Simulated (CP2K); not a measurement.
## TiSi: band structure with r2SCAN

Crystal: TiSi.

```
Ti Si
1.0
     3.79895    0.00000    0.00000
     0.00000    2.80027    0.00000
     0.00000    0.46896    2.76073
Ti Si
1 1
Cartesian
  0.0000 0.1466 0.1238
  1.8995 1.8199 1.5368
```

The cell comes from a database or a generator and needn't be the stable form of this composition.

```
Program                                : CP2K 2026.2
Task                                   : band structure
Functional                             : r2SCAN
Potentials or basis                    : POTENTIAL_UZH Ti GTH-SCAN-q12, Si GTH-SCAN-q4; TZVP-MOLOPT-SCAN-GTH basis
Density cutoff                         : 9184 eV
k mesh                                 : 7 × 10 × 10
Occupations                            : fermi-dirac, width 0.0259 eV
Spin                                   : no spin polarisation
SCF solver                             : diagonalisation with k points
Quickstep method                       : GPW
EPS_DEFAULT                            : 1.0E-9
EPS_SCF                                : 1.0E-6
MAX_SCF                                : 100
SCF_GUESS                              : ATOMIC
k points reduced by the point group    : yes
Mesh centred on Gamma                  : yes
CHOLESKY                               : OFF
EPS_EIGVAL                             : 1.0E-7
MIXING METHOD                          : BROYDEN_MIXING
MIXING ALPHA                           : 0.4
NBUFFER                                : 8
NGRIDS                                 : 4
Basis sets                             : Ti TZVP-MOLOPT-SCAN-GTH-q12, Si TZVP-MOLOPT-SCAN-GTH-q4
Potentials                             : Ti GTH-SCAN-q12 of POTENTIAL_UZH, Si GTH-SCAN-q4 of POTENTIAL_UZH
ADDED_MOS                              : [13]
Points a segment of the path (NPOINTS) : 10
Bands added on the path                : 2
REL_CUTOFF (Ry)                        : 60 Ry
MIXING BETA (1/bohr)                   : 1.5 1/bohr
CUTOFF of the grids                    : 675 Ry
```

* Pressure: -1.7 GPa
* Largest force: 0.049 eV/Å
* Band gap on the k mesh: none (metal or under the smearing width)
* Mulliken charges: Ti +0.18; Si -0.18 e
* Hirshfeld charges: Ti +0.04; Si -0.04 e

Forces in eV/Å, atoms in the order of the input:
```
Ti   0.000  0.029  0.024
Si   0.000 -0.037 -0.031
```

Stress tensor (GPa, compression positive):
```
-1.46  0.00  0.00
 0.00 -1.95 -0.51
 0.00 -0.51 -1.77
```

Levels at the corners of the path, in eV from the Fermi level:
```
point  band 4  band 5  band 6  band 7  band 8  band 9  band 10  band 11  band 12  band 13
    Γ  -33.93  -12.43   -2.51   -1.83   -1.25    1.76     2.61     3.16     5.35     6.36
    X  -34.35   -6.21   -4.04   -3.11   -0.80   -0.61     0.04     3.69     3.78     4.02
    S  -33.95   -8.09   -6.77   -3.00   -0.95    2.02     2.53     4.32     5.42     5.87
    R  -33.95   -8.34   -5.19   -2.89   -1.86    1.56     1.99     2.19     3.58     6.03
    A  -34.38   -5.12   -4.98   -3.81   -2.08    1.93     2.26     2.91     4.38     4.69
    Z  -33.93  -11.00   -6.92   -0.93    0.61    0.69     1.96     3.28     8.21     8.36
    Γ  -33.93  -12.43   -2.51   -1.83   -1.25    1.76     2.61     3.16     5.35     6.36
    Y  -34.34   -6.13   -4.20   -1.59   -1.26   -0.78    -0.23     3.16     3.22     4.14
   X1  -34.35   -6.21   -4.04   -3.11   -0.80   -0.61     0.04     3.69     3.78     4.02
   A1  -34.38   -5.12   -4.98   -3.81   -2.08    1.93     2.26     2.91     4.38     4.69
    T  -34.37   -5.23   -3.97   -3.53   -3.35    2.31     2.66     3.23     4.15     4.34
    Y  -34.34   -6.13   -4.20   -1.59   -1.26   -0.78    -0.23     3.16     3.22     4.14
    Z  -33.93  -11.00   -6.92   -0.93    0.61    0.69     1.96     3.28     8.21     8.36
    T  -34.37   -5.23   -3.97   -3.53   -3.35    2.31     2.66     3.23     4.15     4.34
```

Wall time 3.3 min on 1 thread of Intel(R) Xeon(R) Platinum 8488C (Sapphire Rapids) (shared host), peak memory 0.42 GiB.

Caveat: Mulliken charges move with the basis; the basis of atomic orbitals isn't converged, which shifts pressures, moduli and gaps.
